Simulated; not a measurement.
Computed with DFT PBE, scalar-relativistic, plane waves, PAW. Settings: cutoff 420 eV, Γ-centred meshes spaced at most about 0.3 Å⁻¹, and about 0.25 Å⁻¹ or finer for metals (2π included), Gaussian smearing. Spin is collinear in cells that carry moments; the others ran without spin or lost their moments.

All energies are static (0 K, no zero-point motion).

Compare these two cells of RuF4, each relaxed at this level.

1. (no moments)

```xyz
5
Lattice="5.6828 0.0000 0.0000 0.0000 5.6828 0.0000 0.0000 0.0000 2.6385" Properties=species:S:1:pos:R:3 pbc="T T T"
Ru    0.0000    0.0000    0.0000
F     1.1252    1.1252    1.3192
F     4.5576    1.1252    1.3192
F     1.1252    4.5576    1.3192
F     4.5576    4.5576    1.3192
```

2. (opposed moments near 1.0 μB on the magnetic atoms; signs in the order of the file + − 0 0 0 0 0 0 0 0)

```xyz
10
Lattice="5.1705 0.0000 0.0000 0.0000 5.4313 0.0000 0.0000 -2.5914 5.4744" Properties=species:S:1:pos:R:3 pbc="T T T"
Ru    0.0000    1.4199    2.7372
Ru    2.5852   -1.2957    2.7372
F     1.7090    2.3773    3.1737
F     4.2942    3.1783    2.3007
F     0.8762   -0.3384    3.1737
F     3.4615    0.4626    2.3007
F     4.6448    1.6076    4.4969
F     0.5256    1.2323    0.9775
F     2.0596    3.9479    0.9775
F     3.1109   -1.1080    4.4969
```

Problem. Which form is favoured at zero pressure, and by what margin per atom?

Solution. Cell 2 is lower, by 0.38 eV/atom. Cell 1 has space group P4/mmm (No. 123), 17.0 Å³/atom and no gap on its mesh; cell 2 has space group P2_1/c (No. 14), 15.4 Å³/atom and a gap of 0.85 eV. Counting F atoms around Ru (those within 1.25 times the shortest such distance or 1.15 times the sum of covalent radii, 1.27 where that leaves under three), cell 1 has Ru 8 and cell 2 has Ru 6. Their magnetic states differ too, which can make part of the margin. In cell 1, Ru is surrounded by 8 F at 2.07 Å and 2 Ru at 2.64 Å; F has 2 Ru at 2.07 Å, 2 F at 2.25 Å and 2 F at 2.64 Å. In cell 2, Ru is surrounded by 2 F at 1.85 Å and 4 F at 2.01 Å; around F on its first site lie 2 Ru at 2.01 Å; around F on its second site lies 1 Ru at 1.85 Å. Origin: cell 1, invented; cell 2, reached from a Materials Project cell.

No dispersion correction is applied, so the spacing and binding between layers, chains or molecules are poorly described (P4/mmm, P2_1/c), and this can change margins and order among such cells. Kohn–Sham gaps at this level usually fall short of measured ones. A magnetic state wasn't ruled out in cells without spin, among them P4/mmm. Another magnetic order may lie lower. Cells relaxed within their symmetry can be saddle points.
